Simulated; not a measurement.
## PbS: the effect of functional

The system is PbS.

```xyz
2
Lattice="2.1267 1.2278 3.4748 -2.1267 1.2278 3.4748 0.0000 -2.4556 3.4748" Properties=species:S:1:pos:R:3 pbc="T T T"
Pb    0.0000    0.0000   10.2217
S     0.0000    0.0000    4.9519
```

The cell is a database's computed one.

The cell isn't the ideal one: volume scaled by 1.02.

Alike in all runs:

```yaml
Program: an electronic-structure code
Task: single point
Potentials_or_basis: all-electron LAPW, scalar-relativistic
Basis_error_allowed: 0.001 eV/atom
k_mesh: 8 × 8 × 8
Occupations: fermi-dirac, width 0.05 eV
Spin: no spin polarisation
```

| functional | cutoff | gap on the mesh (eV) | pressure (GPa) |
| --- | --- | --- | --- |
| LDA | 177 eV (chosen from the basis error) | ? | ? |
| PBEsol | 177 eV (chosen from the basis error) | 0.41 | -3.0 |
| r2SCAN | 176 eV (chosen from the basis error) | 0.78 | -1.1 |

**Question.** What does the run with functional LDA give?

**Answer.** gap on the mesh 0.39 eV; pressure -4.6 GPa.

Caveats: spin-orbit coupling is left out, which as a rule narrows the gap of such compounds by several tenths of an eV.

A k mesh can miss the band edges.

Runs at the PBE level aren't shown here.

Wall time of the runs with 2 atoms in the input: LDA single point, 14 s; PBEsol single point, 16 s; r2SCAN single point, 19 s. They ran on one thread of Intel Xeon Platinum 8488C (Sapphire Rapids). Each time covers all that its run computed. The hosts were shared with other jobs. The program was a development build.
